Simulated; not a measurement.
Here is a calculation.

Contents of input.yaml:

```yaml
crystal:
  lattice:
    - [1.2389857026, 0.7153287289, 4.0715166638]
    - [-1.2389857026, 0.7153287289, 4.0715166638]
    - [0.0, -1.4306574578, 4.0715166638]
  atoms:
    - { symbol: Cu, position: [0.0, 0.0, 0.0], spin: 0.6 }
    - { symbol: Ni, position: [0.5, 0.5, 0.5], spin: 1.0 }
kpoints:
  mp_grid: { grid: [9, 9, 9] }
  band_path:
    path:
      - [0.0, 0.0, 0.0]
      - [0.5, 0.0, 0.0]
      - [0.5, 0.1872448789, -0.1872448789]
    npoints: 8
scf:
  occupations: { method: fermi_dirac, width: 0.05 }
hamiltonian:
  xc: lda
  pseudopotentials: { kind: all_electron, lapw: { basis_error: 0.001 } }
magnetization:
  spin_polarized: true
output:
  forces: true
  stress: true
  eigenvalues: true
```

Potentials or basis: all-electron LAPW, scalar-relativistic.

The run is started by

```sh
$ dft run input.yaml --threads 2 --pin off --max-ram 6144MiB --backend cpu --events-out ev --progress --plain --runs-dir out
```

Task: Predict the pressure.

Result: -8.8 GPa.

Task: Estimate the absolute moment.

Result: 0.00 μB per cell.

Task: Predict the band gap along the path.

Result: None (metal or under the smearing width).

Stress tensor (GPa, compression positive):
```
-9.17  0.00  0.00
 0.00 -9.17  0.00
 0.00  0.00 -8.15
```

Caveat: the starting moments weren't kept.

The LDA band structure behind this (2 atoms in its input) took 18 s on 2 threads of Intel Xeon 6975P-C (Granite Rapids), with a peak memory of 0.62 GiB. The host was shared, so the time is rough. The program was a development build.
